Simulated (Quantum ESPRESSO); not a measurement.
Runs of Quantum ESPRESSO 7.5 on CuPd. Symmetry: R-3m, No. 166, trigonal system. The conventional cell has a = 2.709 Å, b = 2.709 Å, c = 12.657 Å, α = 90.00°, β = 90.00°, γ = 120.00°. Pd (site symmetry -3m) has 6 Cu at 2.63 Å and 6 Pd at 2.71 Å as nearest neighbours. Cu (site symmetry -3m) has 6 Pd at 2.63 Å and 6 Cu at 2.71 Å as nearest neighbours. The cell comes from a database or a generator and needn't be the stable form of this composition.

| task | level | potentials or basis | cell | k mesh | cutoff (eV) | ASE optimiser | SCF threshold | dispersion computed by | symmetry | form of the LDA correlation | mesh quality | gap on the mesh (eV) | pressure (GPa) | V0 of scaled cells (Å³/atom) | relaxed volume (Å³/atom) | B0 (GPa) |
| --- | --- | --- | --- | --- | --- | --- | --- | --- | --- | --- | --- | --- | --- | --- | --- | --- |
| relaxation of cell and atoms | PBEsol+D3(BJ) | GBRV 1.5 PBEsol | relaxed | 8 × 8 × 8 | 762 | LBFGS | 4e-10 Ry | - | - | - | coarse | none | -0.1 | - | (c) | - |
| relaxation of cell and atoms | PBEsol | GBRV 1.5 PBEsol | relaxed | 8 × 8 × 8 | 762 | FIRE | 4e-10 Ry | - | - | - | coarse | none | 0.0 | - | 13.16 | - |
| relaxation of cell and atoms | PBEsol+D4 | GBRV 1.5 PBEsol | relaxed | 8 × 8 × 8 | 762 | FIRE | 4e-10 Ry | dftd4 4.3.1 through ASE | - | - | coarse | none | -0.1 | - | 12.94 | - |
| equation of state | r2SCAN | SG15 PBE 1.2 | as given | 4 × 4 × 4 | 1197 | - | 1e-08 Ry | - | off | - | coarse | - | - | (b) | - | 165 |
| relaxation of cell and atoms | PBEsol+D3 | GBRV 1.5 PBEsol | relaxed | 8 × 8 × 8 | 762 | LBFGS | 4e-10 Ry | - | - | - | coarse | none | -0.1 | - | 12.73 | - |
| equation of state | LDA | GBRV 1.5 LDA | as given | 11 × 11 × 11 | 762 | - | 4e-10 Ry | - | - | PZ81 | not flagged | - | - | (a) | - | 208 |
| relaxation of cell and atoms | PBEsol+rVV10 | GBRV 1.5 PBEsol | relaxed | 8 × 8 × 8 | 762 | BFGS | 4e-10 Ry | - | - | - | coarse | none | -0.1 | - | 12.79 | - |

Alike in all rows: no spin polarisation; smearing fermi-dirac 0.05 eV.

**Question.** Estimate the missing entries.

**Answer.** (a) 12.75; (b) 13.37; (c) 12.83.

Caveats: some runs use coarse meshes; pairwise dispersion overbinds metals, which lowers pressure and volume (some runs); the cell was scaled at fixed shape and fractional positions, which overstates the stiffness of a crystal with free parameters, most of all of layers and chains (some runs); the potentials were made for another functional, which shifts forces and pressure (some runs); rVV10's parameter b was fitted to another functional (some runs).

A k mesh can miss the band edges, and the runs leave out spin-orbit coupling on Pd.

A gap of «none» marks a metal or a gap under the smearing width.

Run times: 7 timed runs behind this (inputs of 2 atoms) took 2.2 to 22 min of wall time each (median 4.6 min), on 2 MPI ranks of AMD EPYC 7R43 (Zen 3) or AMD EPYC 9R45 (Zen 5). Among them: PBEsol+D3(BJ) cell relaxation, 2.2 min; PBEsol+D3 cell relaxation, 2.8 min; PBEsol cell relaxation, 4.6 min; PBEsol+D4 cell relaxation, 6.6 min; LDA equation of state, 11 min; r2SCAN equation of state, 22 min. Launch command of the longest: `OMP_NUM_THREADS=1 mpirun -n 2 pw.x -nk 2 -in pw.in > pw.out`. This isn't a like-for-like benchmark. The hosts were shared with other jobs, which can slow a run.
